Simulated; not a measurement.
## ScPO4, a database entry at a rescaled volume

```yaml
crystal:
  lattice:
    - [-3.25913, 3.25913, 2.87168]
    - [3.25913, -3.25913, 2.87168]
    - [3.25913, 3.25913, -2.87168]
  atoms:
    - { symbol: O, position: [0.53900, 0.34500, 0.19400] }
    - { symbol: O, position: [0.09500, 0.40100, 0.30600] }
    - { symbol: O, position: [0.15100, 0.34500, 0.80600] }
    - { symbol: O, position: [0.09500, 0.78900, 0.69400] }
    - { symbol: O, position: [0.21100, 0.90500, 0.30600] }
    - { symbol: O, position: [0.65500, 0.46100, 0.80600] }
    - { symbol: O, position: [0.59900, 0.90500, 0.69400] }
    - { symbol: O, position: [0.65500, 0.84900, 0.19400] }
    - { symbol: P, position: [0.50000, 0.50000, 0.00000] }
    - { symbol: P, position: [0.25000, 0.75000, 0.50000] }
    - { symbol: Sc, position: [0.00000, 0.00000, 0.00000] }
    - { symbol: Sc, position: [0.75000, 0.25000, 0.50000] }
```

Level: r2SCAN, no spin polarisation; 500 eV; 6×6×6 Γ-centred mesh; fermi-dirac occupations (width 0.1 eV); the program, fixed geometry.

**Question.** Which orbitals make up the band edges?

**Answer.** Within 0.7 eV of the edges, the states project mainly on O p (97 %) below the gap and on Sc d (85 %) above it.

**Question.** What does the stress say?

**Answer.** The pressure is 1.2 GPa (compression positive), so with the atoms held at these fractions the cell would first expand; the forces are large, so a full relaxation may end otherwise. The principal stresses -2.0, -2.0, 7.7 GPa differ, so its shape would change too.

**Question.** What is the band gap?

**Answer.** The gap is 5.14 eV, indirect (the least direct gap found is 5.35 eV).

**Question.** Which atom feels the largest force, and which way?

**Answer.** The largest is on O3 (and as large on other atoms): 1.69 eV/Å, components (0.00, 1.67, -0.26). It makes 44° with the line to a nearest neighbour, P9 at 1.55 Å, pointing towards it.

**Question.** Which element gives electrons and which takes them?

**Answer.** Bader charges in e: Sc +2.20, P +3.88, O -1.52. In the mean P gives up most and O takes most.

Origin: a database entry at a rescaled volume. Caveats: atoms or cell far from equilibrium.

Run time: the run behind this (12 atoms in its input) took 2.3 min of wall time on one thread (processor not recorded). The program was a development build.
